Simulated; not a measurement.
K3SiF7 — ³⁹K NMR of the central transition

Cell: a computed structure from the Materials Project (it need not be an observed phase).

Space group P4/mbm (No. 127); a = 7.6098, c = 5.5061 Å.

```csv
site,Wyckoff,site symmetry,x,y,z
K1,4h,m.2m,0.3076,0.8076,0.5000
K5,2a,4/m..,0.5000,0.5000,0.0000
Si,2d,m.mm,0.0000,0.5000,0.0000
F9,8k,..m,0.1104,0.6104,0.7800
F17,2b,4/m..,0.0000,0.0000,0.5000
F19,4g,m.2m,0.6573,0.1573,0.0000
```

One atom of each set is listed.

Level of theory: DFT, r2SCAN, plane waves and PAW, scalar-relativistic, 500 eV cutoff, Γ-centred 3×3×4 k-points, Fermi–Dirac smearing 0.02 eV.

³⁹K has I = 3/2 and Q = 60.30 mb (Pyykkö 2018); at 7.05 T its Larmor frequency is ν₀ = 14.0 MHz. Only the quadrupole interaction is simulated: positions count from each site's isotropic chemical shift, and J coupling is left out, as are shift anisotropy and dipolar coupling, which fast spinning averages.

Task: Give C_Q, η, the quadrupolar product P_Q = |C_Q|(1 + η²/3)^½, the second-order isotropic shift and the breadth of the pattern (fast magic-angle spinning) for each K site.

Result: 

```
site          first shell  C_Q (MHz)     η  P_Q (MHz)  δ_QIS (ppm)  breadth (kHz)
  K1  10 F at 2.62–2.84 Å     -0.347  0.95      0.396        -19.9          0.616
  K5  14 F at 2.75–3.31 Å      -2.56  0.00       2.56         -833           25.0
```

δ_QIS = −(ν_Q²/30ν₀²)[I(I+1) − 3/4](1 + η²/3) × 10⁶ ppm with ν_Q = 3|C_Q|/[2I(2I−1)]; it falls as 1/B₀² in ppm, and the breadth as 1/B₀ in kHz.

The broadest static pattern spans 61 kHz. The table holds for spinning faster than that; slower spinning leaves sidebands.

An axis of threefold or higher order runs through K5, so V_zz lies along it and η is zero.

Hardware: 1 thread of Arm Neoverse N1 (aarch64; 8 cores open to the job, memory cap 2.5 GiB, no GPU), a shared host with a load of 0.3 a core. Wall time 1.9 min, CPU time 1.9 min, peak memory 1.3 GiB.
